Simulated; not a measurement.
Which YAML input does this script hand to the engine? (the Python package of the program (0.2.0))

The script, `scf_rbhs.py`:
```python
"""Single point of RbHS."""

import warnings

import dft as az
import numpy as np

warnings.simplefilter("ignore", az.DeckWarning)

system = (
    az.Lattice.from_parameters(3.32167, 4.400043, 4.400043, alpha=89.14391, beta=90.0, gamma=90.0)
    .atom("Rb", [0.0, 0.6285, 0.6285])
    .atom("H", [0.0, 0.0979, 0.0979])
    .atom("S", [0.5, 0.1415, 0.1415])
)

# the calculation
calculation = (
    system.calculation()
    .occupations("fixed")
    .kpoints(mesh=(5, 4, 4))
    .functional("PBEsol")
    .basis(450)
    .potential()
    .density()
    .band_table()
)
result = calculation.run(threads=1)
summary = result.report

energy = summary["free_energy_ev"]
print("RbHS: {:.6f} eV = {:.6f} Ry = {:.6f} Ha".format(energy, energy / 13.605693, energy / 27.211386))
print("Fermi level {:.4f} eV, {} k-points, {} symmetry operations".format(summary["fermi_energy_ev"], summary["n_kpoints"], summary["n_symmetry_ops"]))

v = result.potential()
line = v.v_es_ev.mean(axis=(0, 1))
print("planar mean of the electrostatic potential along the third grid axis (eV):")
print(np.round(line[:: max(len(line) // 12, 1)], 3))

rho = result.density()
total = sum(ch.density_e_per_ang3 for ch in rho.channels[:2]) if len(rho.channels) < 3 else rho.channels[0].density_e_per_ang3
print("grid", rho.dims, "electrons", round(float(total.mean() * rho.cell_volume_ang3), 4))
print(f"density range {total.min():.4f} to {total.max():.4f} e/A^3")
print(np.array2string(total[:: max(rho.dims[0] // 8, 1), :: max(rho.dims[1] // 8, 1), 0], precision=3, suppress_small=True))

edges = summary.get("band_edges_ev")
if edges:
    print(f"band edges on the mesh: {edges[0]:.3f} and {edges[1]:.3f} eV, gap {edges[1] - edges[0]:.3f} eV")
else:
    print("no band edges reported; Fermi level", round(summary["fermi_energy_ev"], 3), "eV")
```

```console
$ python scf_rbhs.py
RbHS: -4119.248690 eV = -302.759197 Ry = -151.379599 Ha
Fermi level 4.1854 eV, 21 k-points, 4 symmetry operations
planar mean of the electrostatic potential along the third grid axis (eV):
[ 4.311  1.13   0.263  1.522  3.32   5.707  6.307  4.925  0.947 -4.776
 -7.782 -5.388  0.238  4.557  6.303  6.376]
grid (24, 32, 32) electrons 16.0
density range 0.0123 to 2.1463 e/A^3
[[0.218 0.404 0.139 0.046 0.032 0.035 0.032 0.057]
 [0.215 0.355 0.175 0.064 0.034 0.031 0.031 0.065]
 [0.308 0.522 0.349 0.127 0.044 0.026 0.033 0.097]
 [0.539 0.939 0.713 0.233 0.059 0.024 0.039 0.149]
 [0.682 1.097 0.923 0.296 0.068 0.025 0.043 0.178]
 [0.539 0.939 0.713 0.233 0.059 0.024 0.039 0.149]
 [0.308 0.522 0.349 0.127 0.044 0.026 0.033 0.097]
 [0.215 0.355 0.175 0.064 0.034 0.031 0.031 0.065]]
band edges on the mesh: 4.185 and 5.600 eV, gap 1.415 eV
```

`input.yaml`:
```yaml
crystal:
  lattice:
    a: 3.32167
    b: 4.400043
    c: 4.400043
    alpha: 89.14391
    beta: 90.0
    gamma: 90.0
  atoms:
    - { symbol: Rb, position: [0.0, 0.6285, 0.6285] }
    - { symbol: H, position: [0.0, 0.0979, 0.0979] }
    - { symbol: S, position: [0.5, 0.1415, 0.1415] }
basis:
  ecutwfc: 450.0
kpoints:
  mp_grid:
    grid: [5, 4, 4]
hamiltonian:
  xc: pbesol
scf:
  occupations:
    method: fixed
output:
  write_density: true
  write_potential: true
  eigenvalues: true
```

Total energies depend on the potentials; only differences at equal settings carry meaning. A total without «per atom» is that of the cell as typed. Along an axis with an odd division the mesh misses the point at one half; a gap read on a finite mesh is an upper bound on this functional's gap. Semilocal gaps usually lie well under measured ones. With fixed filling the reported Fermi level is the top filled level among the k-points of the SCF. Only differences from the Fermi energy are physical; the zero of the scale is a convention. Grid values close to the nuclei reflect the PAW or pseudopotential construction, not the all-electron fields. This cell is a computed structure, which may not be the phase found in nature. Levels are Kohn-Sham eigenvalues on this mesh, without spin-orbit coupling.

(Lines on the test bed's own set-up are left out of the output.)

Run times: of two timed runs behind this (inputs of 3 atoms), the shorter took 2.1 s of wall time and the longer 3.4 s, on one thread (processor not recorded). The program was a development build.
